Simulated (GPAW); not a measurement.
The system is Ta.

```xyz
2
Lattice="2.9004 0.0000 0.0000 -1.4502 2.5118 0.0000 0.0000 0.0000 5.1663" Properties=species:S:1:pos:R:3 pbc="T T T"
Ta    0.0000    1.6745    1.2916
Ta    1.4502    0.8373    3.8747
```

This isn't the form of Ta at room conditions, which is bcc.

```yaml
Program: GPAW 26.7.0
Task: relaxation of cell and atoms
Functional: PBEsol
Potentials_or_basis: PAW data sets generated in the run's folder for this functional
Cutoff: 600 eV
Basis: pw
k_mesh: 9 × 9 × 5
Occupations: fermi-dirac, width 0.05 eV
Spin: no spin polarisation
```

At the start: pressure -6.8 GPa; volume 18.82 Å³/atom.

Question: How do energy, volume and symmetry change on relaxing?

Answer: Over 5 steps the energy falls by 16.4 meV/atom and the volume is 18.16 Å³/atom (-3.5 %); space group P6_3/mmc (No. 194, to 0.05 Å).

Step by step:
```tsv
step	energy change (eV)	largest force (eV/Å)	pressure (GPa)	volume (Å³)
1	0.0000	0.0000	-6.83	37.64
2	-0.0224	0.0001	-3.71	37.00
3	-0.0319	0.0000	0.24	36.26
4	-0.0321	0.0000	0.11	36.28
5	-0.0327	0.0000	-0.08	36.33
```

Final structure:
```
Ta
1.0
     2.85631    0.00000    0.00000
    -1.42816    2.47364    0.00000
     0.00000    0.00000    5.14124
Ta
2
Direct
  0.33333 0.66667 0.25000
  0.66667 0.33333 0.75000
```

Caveat: the real-space grid changes only in steps as the cell moves.

The PBEsol cell relaxation behind this (2 atoms in its input) took 2.1 min of wall time on one thread of Arm Neoverse V2. The host was shared with other jobs.
